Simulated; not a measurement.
CaTiO3 (from a published structure), relaxed with r2SCAN. It is tetragonal, I4/mcm (No. 140); conventional cell a = 5.362 Å, c = 7.778 Å, 11.18 Å³ an atom. Ca is surrounded by 8 O at 2.43–2.68 Å; Ti is surrounded by 6 O at 1.94–1.95 Å; O is surrounded by 2 Ti at 1.94 Å and 4 Ca at 2.68 Å; O is surrounded by 2 Ti at 1.95 Å and 2 Ca at 2.43 Å.

```xyz
10
Lattice="-2.6809 2.6809 3.8888 2.6809 -2.6809 3.8888 2.6809 2.6809 -3.8888" Properties=species:S:1:pos:R:3 pbc="T T T"
Ca    0.0000    2.6809    1.9444
Ca    2.6809    0.0000    1.9444
Ti    0.0000    0.0000    0.0000
Ti    0.0000    0.0000    3.8888
O     0.0000    0.0000    1.9444
O     0.0000    0.0000    5.8332
O     1.0261    3.7070    0.0000
O     1.6548    1.0261    0.0000
O     1.6548   -1.0261    3.8888
O     1.0261    1.6548    3.8888
```

4 runs of a plane-wave code on this cell differ in the functional (and in the settings that go with it). Levels are in eV from each run's valence top; v1 is the last filled band, c1 the first empty one.

Run A, mean stress 0.0 GPa (compression positive):
```tsv
point	v2	v1	c1	c2
Γ	-0.08	-0.08	2.74	2.74
X	-0.49	-0.01	2.76	4.19
P	-0.56	-0.56	3.68	3.68
```

Run B, mean stress -1.5 GPa (compression positive):
```tsv
point	v2	v1	c1	c2
Γ	-0.08	-0.08	3.84	3.84
X	-0.53	-0.01	3.89	5.41
P	-0.60	-0.60	4.89	4.89
```

Run C, mean stress +4.3 GPa (compression positive):
```tsv
point	v2	v1	c1	c2
Γ	-0.06	-0.06	2.38	2.38
X	-0.46	-0.01	2.39	3.85
P	-0.56	-0.56	3.32	3.32
```

Run D, mean stress -1.6 GPa (compression positive):
```tsv
point	v2	v1	c1	c2
Γ	-0.06	-0.06	4.60	4.60
X	-0.51	-0.01	4.64	6.18
P	-0.60	-0.60	5.66	5.66
```

Q: Match the runs to PBE, r2SCAN, HSE06, PBE0.

A: A is r2SCAN, B is HSE06, C is PBE, D is PBE0. In order of the gap: PBE 2.37, r2SCAN 2.74, HSE06 3.84, PBE0 4.60 eV. The stress vanishes for r2SCAN, which relaxed the cell.

No spin polarisation; the structure comes from an open crystallographic database, the properties from the calculation.

The stress of a hybrid is loosely converged in these runs.

The meshes of the hybrids are coarse, so their gaps aren't converged to the digits shown.

Wall time of the runs with 10 atoms in the input: PBE band structure, 6.5 s on 2 threads; r2SCAN single point, 9.1 s on 2 threads; PBE relaxation, 29 s on 2 threads; r2SCAN relaxation, 37 s on 2 threads; HSE06 single point, 68 s on one NVIDIA H100 GPU, with 2 threads; PBE0 single point, 96 s on one NVIDIA H100 GPU, with 2 threads. They ran on 2 threads of AMD EPYC 7R13 (Zen 3), plus one NVIDIA H100 GPU for 2 of the runs. This isn't a like-for-like benchmark. The hosts were shared with other jobs. The program was a development build.
